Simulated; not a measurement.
# MgSe (Fm-3m): a series of runs, part 2 of 2

Earlier steps stand in the parts before.

### 4 Relaxation of cell and atoms, BLYP+D3(BJ)

input.yaml

```yaml
crystal:
  lattice:
    - [0.0, 2.7255, 2.7255]
    - [2.7255, 0.0, 2.7255]
    - [2.7255, 2.7255, 0.0]
  atoms:
    - { symbol: Se, position: [0.5, 0.5, 0.5] }
    - { symbol: Mg, position: [0.0, 0.0, 0.0] }
hamiltonian:
  xc: blyp
  pseudopotentials: { kind: paw }
  dispersion: d3bj
kpoints:
  mp_grid: { grid: [8, 8, 8] }
scf:
  occupations: { method: fermi_dirac, width: 0.05 }
output:
  forces: true
  stress: true
  eigenvalues: true
relax:
  f_tol: 0.01
  max_steps: 40
  cell: { stress_tol: 0.05 }
```

Potentials or basis: built-in PAW.

The run is started by

```
> dft run input.yaml --threads 2 --pin off --max-ram 5632MiB --backend cpu --events-out ev --progress --plain --runs-dir out
```

Standard output:

```text
Warning: RAYON_NUM_THREADS=2 ignored (pool sized by the plan → 2); use --threads N
Engine: dft, x86_64-unknown-linux-gnu
Pseudopotentials: kind: paw
Pseudopotential: Se, paw, valence charge 16, recommended cutoff 420 eV (normal), Se.paw
Pseudopotential: Mg, paw, valence charge 10, recommended cutoff 420 eV (normal), Mg.paw
Functional definition: BLYP
  parameter beta = 0.0042
  parameter a = 0.04918
  parameter b = 0.132
  parameter c = 0.2533
  parameter d = 0.349
  exchange = b88_x(beta = beta)
  correlation = lyp_c(a = a, b = b, c = c, d = d)
Crystal: 2 atoms, lattice volume = 40.492 Å³
Basis set: ecut = 420 eV, 749 PW (Γ), exchange–correlation on 54×54×54 points (8 copies of the dense FFT grid, shifted against one another)
Bands: 17, of which v1, the nominal top of the filled ones, is band 13 counted from 1 (12 counted from 0)
Symmetry: 48 space group operations
Space group: Fm-3m (ITA 225), of the structure as read, at distance tolerance 3.4e-5 Å
k-points: 29 of 512
Non-local potential: Se, projectors of the file, l = 0: 2, l = 1: 2, l = 2: 3, l = 3: 1
Non-local potential: Mg, projectors of the file, l = 0: 3, l = 1: 2, l = 2: 1
PAW form: soft (Blöchl's): semilocal exchange-correlation on the pseudo side does not see the compensation charge
PAW frozen core: Se, regenerated for the run's functional, and the local potential with it (the file was generated under x = pbe(κ = 0.804, μ = 0.2195149727645171), c = pbe(β = 0.06672455060314922))
PAW frozen core: Mg, regenerated for the run's functional, and the local potential with it (the file was generated under x = pbe(κ = 0.804, μ = 0.2195149727645171), c = pbe(β = 0.06672455060314922))
PAW one-centre angular grid: Se, 590 points (default); XC on 64 Gauss nodes
PAW one-centre angular grid: Mg, 110 points (default); XC on 64 Gauss nodes
Initial density: superposition of atomic densities (neutral atoms: chi_scale 0, normalization atom), corrected by the library's trained network
Initial wavefunctions: pseudopotential atomic-orbital guess
Functional: x = b88, c = lyp
SCF iter   1: F=—  HF=-7411.251634 eV  |F-HF|=—  |Δ(HF+E_count)|=         —  Δρ=7.07e-3  dr2=2.59e-2  ethr=1.77e-3  ⟨swp⟩=5.8  Hψ=2398  notcnv=0
preconditioner: auto → none  [insulator: Δε(μ)=1.996 eV  Ē_g=11.456 eV  σ=0.050 eV  W_gap=1.00  n_scr=14 (ndim 8)  ℏωp=16.5 eV  f_vac=0.000  D(μ)=0.00/eV (n_scr^D=0)  ε∞_Penn≈3.1]
SCF iter   2: F=—  HF=-7411.243480 eV  |F-HF|=—  |Δ(HF+E_count)|=   8.15e-3  Δρ=1.02e-3  dr2=5.03e-4  ethr=9.96e-5  ⟨swp⟩=2.0  Hψ=947  notcnv=0
SCF iter   3: F=—  HF=-7411.243172 eV  |F-HF|=—  |Δ(HF+E_count)|=   3.08e-4  Δρ=6.09e-4  dr2=1.40e-4  ethr=1.93e-6  ⟨swp⟩=2.0  Hψ=841  notcnv=0
SCF iter   4: F=—  HF=-7411.243187 eV  |F-HF|=—  |Δ(HF+E_count)|=   1.49e-5  Δρ=2.75e-4  dr2=2.85e-5  ethr=5.37e-7  ⟨swp⟩=1.3  Hψ=503  notcnv=0
SCF iter   5: F=—  HF=-7411.243185 eV  |F-HF|=—  |Δ(HF+E_count)|=   1.59e-6  Δρ=6.17e-5  dr2=1.58e-6  ethr=1.10e-7  ⟨swp⟩=3.0  Hψ=827  notcnv=0
SCF iter   6: F=-7411.243186 eV  HF=-7411.243186 eV  |F-HF|=1.54e-9  |Δ(HF+E_count)|=   4.36e-7  Δρ=8.20e-6  dr2=2.07e-8  ethr=3.85e-10  ⟨swp⟩=3.0  Hψ=1896  notcnv=0
SCF 1 converged in 6 iterations: F = -7411.243186 eV  dr2 = 2.07e-8
relax step   1: F+E_penalty+E_count = -7411.24318570 eV  Δ(F+E_penalty+E_count) = +0.000e0 eV  max|allowed force component| = 6.179e-30 eV/Å  Δτ_max = 0.0000 Å  P = -2.367 GPa  Ω = 40.492 Å³  (6 SCF iters, dr2 threshold 1.00e-7 eV, accepted)
Crystal: 2 atoms, lattice volume = 38.710 Å³
Initial density: handed on by an earlier stage of this run
[... 15 lines left out ...]
SCF iter   3: F=—  HF=-7411.254299 eV  |F-HF|=—  |Δ(HF+E_count)|=   1.57e-6  Δρ=3.10e-5  dr2=2.79e-7  ethr=3.36e-8  ⟨swp⟩=2.0  Hψ=585  notcnv=0
SCF iter   4: F=-7411.254299 eV  HF=-7411.254299 eV  |F-HF|=1.68e-8  |Δ(HF+E_count)|=   6.73e-9  Δρ=5.97e-6  dr2=2.14e-8  ethr=7.69e-10  ⟨swp⟩=5.2  Hψ=2190  notcnv=0
SCF 3 converged in 4 iterations: F = -7411.254299 eV  dr2 = 2.14e-8
relax step   3: F+E_penalty+E_count = -7411.25429915 eV  Δ(F+E_penalty+E_count) = -6.280e-4 eV  max|allowed force component| = 1.972e-30 eV/Å  Δτ_max = 0.0000 Å  P = -0.036 GPa  Ω = 39.071 Å³  energy of the carried Pulay correction = +1.353e-4 eV  (4 SCF iters, dr2 threshold 2.00e-7 eV, accepted)
Initial wavefunctions: pseudopotential atomic-orbital guess (no wavefunctions were taken with the density)
iter 1 solved again at ethr=2.54e-7 eV; its pass at ethr=3.10e-3 eV (dr2=6.59e-5 eV) is discarded
SCF iter   1: F=—  HF=-7411.254160 eV  |F-HF|=—  |Δ(HF+E_count)|=         —  Δρ=2.02e-5  dr2=4.33e-8  ethr=2.54e-7  ⟨swp⟩=2.9  Hψ=3553  notcnv=0
eigensolver tolerance schedule: the retry pair's looser diagonalisation over-reported the residual by 1519.84 of it (diagonalisation noise at 0.14 of the residual, at the tolerance the schedule requests for it); recorded, not acted on — ethr = c·dr2/N_el stays at c = 1.0e-1
preconditioner: auto → none  [insulator: Δε(μ)=1.952 eV  Ē_g=11.610 eV  σ=0.050 eV  W_gap=1.00  n_scr=14 (ndim 8)  ℏωp=16.8 eV  f_vac=0.000  D(μ)=0.00/eV (n_scr^D=0)  ε∞_Penn≈3.1]
SCF iter   2: F=—  HF=-7411.254158 eV  |F-HF|=—  |Δ(HF+E_count)|=   2.08e-6  Δρ=1.05e-5  dr2=8.78e-9  ethr=1.67e-10  ⟨swp⟩=2.1  Hψ=856  notcnv=0
SCF iter   3: F=—  HF=-7411.254158 eV  |F-HF|=—  |Δ(HF+E_count)|=   5.07e-8  Δρ=2.61e-6  dr2=5.51e-10  ethr=3.38e-11  ⟨swp⟩=2.0  Hψ=609  notcnv=0
SCF iter   4: F=—  HF=-7411.254158 eV  |F-HF|=—  |Δ(HF+E_count)|=   3.11e-9  Δρ=4.61e-7  dr2=9.17e-11  ethr=2.12e-12  ⟨swp⟩=2.0  Hψ=841  notcnv=0
SCF iter   5: F=-7411.254158 eV  HF=-7411.254158 eV  |F-HF|=2.73e-12  |Δ(HF+E_count)|=  3.55e-11  Δρ=1.01e-7  dr2=2.23e-12  ethr=1.00e-12  ⟨swp⟩=5.9  Hψ=2103  notcnv=0
SCF 4 converged in 5 iterations: F = -7411.254158 eV  dr2 = 2.23e-12
relax step   4: F+E_penalty+E_count = -7411.25415845 eV  Δ(F+E_penalty+E_count) = +1.407e-4 eV  max|allowed force component| = 3.879e-30 eV/Å  Δτ_max = 0.0000 Å  P = -0.036 GPa  Ω = 39.071 Å³  stress off target by 3.60e-2 GPa  SCF on the basis re-selected at this cell (its energy is not comparable with the rows above)  (5 SCF iters)
basis re-selected at this cell: Δ(F+E_penalty+E_count) = +1.407e-4 eV, ΔP = -0.000 GPa vs the last step (what re-selecting the basis moved, of the pressure what is left beyond the Pulay correction that the steps carried, after the strain that the cell walked since its last selection, with what the two solves' SCF thresholds leave and, on support functions, any second-order correction that the steps lacked; it is no measure of the basis error at this ecutwfc). This SCF's stress stands 3.60e-2 GPa from its target on what of the cell is left free (relax.cell.stress_tol is 5.00e-2 GPa) and its largest allowed force component is 3.88e-30 eV/Å (relax.f_tol is 1.00e-2 eV/Å): within both
SCF converged after 5 iterations
Free energy (F): -7411.254158 eV
Harris-Foulkes:  -7411.254158 eV  (|F-HF|=2.73e-12)
Internal energy: -7411.254158 eV  (E = F + TS)
E sigma→0 (E₀):  -7411.254158 eV
Fermi energy:    9.607882 eV
--- Per-component energies (eV) ---
  E_band       = -681.189576
  E_kinetic    = 199.706604
  E_local      = -3770.519655  (includes V_loc(G=0)·N_el)
  E_nonlocal   = -508.488342
  E_hartree    = 1671.004472
  E_xc         = -133.858798
  E_vxc        = -135.833798  (∫ρ·V_xc dr)
  E_paw        = -2219.803812  (= ΣΔE_a)
  E_vpaw       = 191.937319  (= ΣTr[D̂ρ^β])
  E_aug_tail   = -0.000626  (compensation charges beyond the density's cutoff)
  E_ewald      = -2647.804970
  E_disp       = -1.752627  (pairwise vdW)
  E_core_change = 0.263595  (= ΣΔE_core)
  E_smearing   = -0.000000  (= −TS)
  E_closure    = 0.000000  (closes the sum)
  Σ components = -7411.254158   (vs F -7411.254158, Δ=0.00e0)
--- Forces (eV/Å), atoms counted from 1 ---
  atom   1  Se    -0.00000000     0.00000000    -0.00000000
  atom   2  Mg    -0.00000000     0.00000000     0.00000000
  max |Σ_I F_I| component: 1.03e-29 eV/Å
--- Stress (GPa, compression-positive) ---
       -0.036048      -0.000000      -0.000000
       -0.000000      -0.036048      -0.000000
       -0.000000      -0.000000      -0.036048
  P = ⅓ Tr σ = -0.0360 GPa (-0.360 kbar)
--- Band table (eV; the first three rows and the last of 29) ---
  k-point 0: bands = ["-66.9630", "-37.5085", "-37.5085", "-37.5012", "-37.5012", "-37.5012", "-33.9054", "-33.9054", "-33.9054", "-4.5118", "8.6109", "8.6109", "8.6109", "11.6105", "16.2461", "16.2461", "16.2461"]
  k-point 1: bands = ["-66.9629", "-37.5086", "-37.5086", "-37.5012", "-37.5012", "-37.5012", "-33.9059", "-33.9054", "-33.9054", "-4.3734", "7.4155", "8.5063", "8.5063", "12.5453", "15.9974", "16.4778", "16.4778"]
  k-point 2: bands = ["-66.9629", "-37.5087", "-37.5087", "-37.5011", "-37.5010", "-37.5010", "-33.9073", "-33.9054", "-33.9054", "-4.0020", "5.5882", "8.2797", "8.2797", "13.0943", "15.8944", "15.8944", "16.7449"]
  k-point 28: bands = ["-66.9627", "-37.5086", "-37.5085", "-37.5010", "-37.5010", "-37.5004", "-33.9079", "-33.9079", "-33.9066", "-2.9744", "5.2656", "5.2656", "6.0226", "13.3111", "15.8698", "16.5259", "16.5259"]
--- Relaxed structure (3 steps of the walk, 3 accepted, 1 SCFs on fresh bases) ---
  F+E_penalty+E_count = -7411.25415845 eV   max|allowed force component| = 3.879e-30 eV/Å   (the final SCF, on the basis selected at the relaxed cell)
  cell:  # Å, volume = 39.0708 Å³
    - [4.155912814330466e-34, 2.6932330849780257, 2.6932330849780257]
    - [2.6932330849780257, 2.292917414803016e-34, 2.6932330849780257]
    - [2.6932330849780257, 2.6932330849780257, 2.2451483019946192e-34]
  atoms:
    - { symbol: Se, position: [0.49999999999999994, 0.49999999999999994, 0.49999999999999994] }
    - { symbol: Mg, position: [1.4132672495962057e-33, -1.1306137996769641e-33, -7.537425331179758e-34] }
```

It took 1.1 s on 2 threads of AMD EPYC 9R45 (Zen 5), shared host; peak memory 0.38 GiB.

What came out:

- Free energy: -7411.2542 eV
- Relaxed volume: 19.54 Å³/atom
- Relaxed cell: a = 3.809 Å, b = 3.809 Å, c = 3.809 Å, α = 60.00°, β = 60.00°, γ = 60.00°
- Space group after relaxing (to 0.05 Å): Fm-3m (No. 225)
- Energy gained by relaxing: 5.5 meV/atom
- Ionic steps: 4
- Pressure after relaxing: 0.0 GPa
- Band gap on the k mesh: 1.95 eV, indirect (least direct gap 3.00 eV)

Step by step:
```tsv
step	energy change (eV)	largest force (eV/Å)	volume (Å³)
1	0.0000	0.0000	40.49
2	-0.0105	0.0000	38.71
3	-0.0111	0.0000	39.07
4	-0.0110	0.0000	39.07
```

Final structure:
```
Se Mg
1.0
     0.00000    2.69323    2.69323
     2.69323    0.00000    2.69323
     2.69323    2.69323    0.00000
Se Mg
1 1
Direct
  0.50000 0.50000 0.50000
  0.00000 0.00000 0.00000
```

Levels at points of the mesh, in eV from the valence-band top:
```
             k point  band 9  band 10  band 11  band 12  band 13  band 14  band 15  band 16  band 17
  (0.00, 0.00, 0.00)  -42.52   -13.12     0.00     0.00     0.00     3.00     7.64     7.64     7.64
 (0.00, 0.00, -0.50)  -42.52   -11.95    -5.01    -0.61    -0.61     4.19     6.30     6.30     8.94
(0.00, -0.50, -0.50)  -42.52   -11.62    -4.30    -1.81    -1.81     1.95     4.23    12.36    12.64
```

Caveat: the plane-wave basis is chosen anew once the cell has moved, so the energies of steps on either side of that aren't comparable; the PAW data sets come from PBE, with cores solved anew for the run's functional, which leaves a small shift of forces and pressure. A k mesh can miss the band edges.

### 5 Relaxation of cell and atoms, BLYP+D4

input.yaml, as its differences from that of step 4:

```diff
@@ -11,3 +11,3 @@
   pseudopotentials: { kind: paw }
-  dispersion: d3bj
+  dispersion: d4
 kpoints:
@@ -20,2 +20,6 @@
   eigenvalues: true
+  write_density: true
+  write_potential: true
+  elf: true
+  volumetric_format: npy
 relax:
```

The run is started by

```
> dft run input.yaml --threads 2 --pin off --max-ram 5632MiB --backend cpu --events-out ev --progress --plain --runs-dir out
```

Wall time 1.2 s (2 threads of AMD EPYC 9R45 (Zen 5), shared host); peak memory 0.39 GiB.

The run converged. Its results:

```yaml
Free_energy: -7410.7196 eV
Relaxed_volume: 20.18 Å³/atom
Relaxed_cell: a = 3.850 Å, b = 3.850 Å, c = 3.850 Å, α = 60.00°, β = 60.00°, γ = 60.00°
Space_group_after_relaxing_to_0.05_Å: Fm-3m (No. 225)
Energy_gained_by_relaxing: 0.0 meV/atom
Ionic_steps: 4
Pressure_after_relaxing: 0.0 GPa
Band_gap_on_the_k_mesh: 1.89 eV, indirect (least direct gap 2.77 eV)
```

Final structure:
```yaml
crystal:
  lattice:
    - [0.00000, 2.72244, 2.72244]
    - [2.72244, 0.00000, 2.72244]
    - [2.72244, 2.72244, 0.00000]
  atoms:
    - { symbol: Se, position: [0.50000, 0.50000, 0.50000] }
    - { symbol: Mg, position: [0.00000, 0.00000, 0.00000] }
```

Levels at points of the mesh, in eV from the valence-band top:
| k point | band 10 | band 11 | band 12 | band 13 | band 14 | band 15 | band 16 | band 17 |
| --- | --- | --- | --- | --- | --- | --- | --- | --- |
| (0.00, 0.00, 0.00) | -12.94 | 0.00 | 0.00 | 0.00 | 2.77 | 7.65 | 7.65 | 7.65 |
| (0.00, 0.00, -0.50) | -11.85 | -4.84 | -0.57 | -0.57 | 4.14 | 6.26 | 6.26 | 8.67 |
| (0.00, -0.50, -0.50) | -11.54 | -4.12 | -1.74 | -1.74 | 1.89 | 4.32 | 12.03 | 12.33 |

Caveat: the plane-wave basis is chosen anew once the cell has moved, so the energies of steps on either side of that aren't comparable; the PAW data sets come from PBE, with cores solved anew for the run's functional, which leaves a small shift of forces and pressure. A k mesh can miss the band edges.

### 6 Summary

| level | gap on the mesh (eV) | pressure (GPa) | relaxed volume (Å³/atom) |
| --- | --- | --- | --- |
| revPBE+D3(BJ) | 2.00 | 0.0 | 19.55 |
| revPBE+D4 | 1.96 | 0.0 | 19.99 |
| BLYP+D3(BJ) | 1.95 | 0.0 | 19.54 |
| BLYP+D4 | 1.89 | 0.0 | 20.18 |

Alike in all rows: task relaxation of cell and atoms; potentials or basis built-in PAW; no spin polarisation; cell relaxed; k mesh 8 × 8 × 8; cutoff (eV) 420; smearing fermi-dirac 0.05 eV.

Caveats: the plane-wave basis is chosen anew once the cell has moved, so the energies of steps on either side of that aren't comparable; the PAW data sets come from PBE, with cores solved anew for the run's functional, which leaves a small shift of forces and pressure.

Absolute energies hang on the potentials; compare differences alone.
